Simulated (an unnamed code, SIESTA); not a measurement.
Given: the input of a run of the unnamed code on TePd.

Contents of input.yaml:

```yaml
crystal:
  lattice:
    - [4.1521, 0.0, 0.0]
    - [-2.07605, 3.5958240791, 0.0]
    - [0.0, 0.0, 5.6719]
  atoms:
    - { symbol: Te, position: [0.6666666667, 0.3333333333, 0.75] }
    - { symbol: Te, position: [0.3333333333, 0.6666666667, 0.25] }
    - { symbol: Pd, position: [0.0, 0.0, 0.5] }
    - { symbol: Pd, position: [0.0, 0.0, 0.0] }
kpoints:
  mp_grid: { grid: [7, 7, 5] }
scf:
  occupations: { method: fermi_dirac, width: 0.05 }
hamiltonian:
  xc: pbesol
  pseudopotentials: { kind: all_electron, lapw: { basis_error: 0.001 } }
output:
  forces: true
  stress: true
  eigenvalues: true
  populations: true
```

Potentials or basis: all-electron LAPW, scalar-relativistic.

Launch:

```bash
$ dft run input.yaml --threads 2 --pin off --max-ram 8192MiB --backend cpu --events-out ev --progress --plain --runs-dir out
```

Question: What does the same run look like in SIESTA 5.4.2? Potentials or basis there: files PseudoDojo sr-pbesol-0.4.1-standard, DZP (energy shift 0.003 Ry; two zetas on semicore shells).

Answer: As run (cutoffs and basis follow the program's own potentials, and thresholds, step limits or extra output files can differ):

Contents of TePd.fdf:

```
SystemName                      TePd
SystemLabel                     TePd
NumberOfSpecies                 2
NumberOfAtoms                   4
%block ChemicalSpeciesLabel
  1  52 Te
  2  46 Pd
%endblock ChemicalSpeciesLabel

LatticeConstant                 1.0 Ang
%block LatticeVectors
     4.1521000000     0.0000000000     0.0000000000
    -2.0760500000     3.5958240791     0.0000000000
     0.0000000000     0.0000000000     5.6719000000
%endblock LatticeVectors
AtomicCoordinatesFormat         Fractional
%block AtomicCoordinatesAndAtomicSpecies
     0.6666666667     0.3333333333     0.7500000000  1  Te
     0.3333333333     0.6666666667     0.2500000000  1  Te
     0.0000000000     0.0000000000     0.5000000000  2  Pd
     0.0000000000     0.0000000000     0.0000000000  2  Pd
%endblock AtomicCoordinatesAndAtomicSpecies

%block kgrid.MonkhorstPack
    7   0   0  0.0
    0   7   0  0.0
    0   0   5  0.0
%endblock kgrid.MonkhorstPack
XC.Functional                   GGA
XC.Authors                      PBEsol
PAO.BasisSize                   DZP
PAO.EnergyShift                 0.003 Ry
Mesh.Cutoff                     800 Ry
OccupationFunction              FD
ElectronicTemperature           0.05 eV
MaxSCFIterations                120
SCF.MustConverge                false
SCF.Mixer.Method                Pulay
SCF.Mixer.Weight                0.25
SCF.Mixer.History               8
SCF.DM.Tolerance                5.0e-05
SCF.H.Tolerance                 1.0e-03 eV
WriteForces                     true
Charge.Mulliken                 end
%block PAO.Basis
  Te 4
  n=5 0 2
    5.613 0.000
  n=5 1 2
    7.253 0.000
  n=4 2 2
    3.260 0.000
  n=5 2 1
    7.253
  Pd 5
  n=4 0 2
    2.827 0.000
  n=5 0 2
    8.651 0.000
  n=4 1 2
    3.241 0.000
  n=5 1 1
    8.651
  n=4 2 2
    5.842 0.000
%endblock PAO.Basis
```

Potentials or basis: PseudoDojo 0.4 standard (PBEsol files), converted to PSML, two zetas on semicore shells, DZP (energy shift 0.003 Ry; two zetas on semicore shells).

The run is started by

```bash
$ siesta TePd.fdf > TePd.out 2>&1
```

Both were run:

|  | unnamed code | SIESTA |
| --- | --- | --- |
| Pressure | -0.7 GPa | 1.7 GPa |

Where the unnamed code's input types no cutoff or centring, it takes its own default and a Γ-centred mesh.

Pressure is positive in compression.

Time and hardware: one of the runs behind this, the PBEsol single point (4 atoms in its input), needed 30 s (wall time) on 2 threads of Intel Xeon at 2.5 GHz (Skylake/Cascade Lake), with a peak memory of 0.55 GiB. The host was shared, and the unnamed code was a development build.
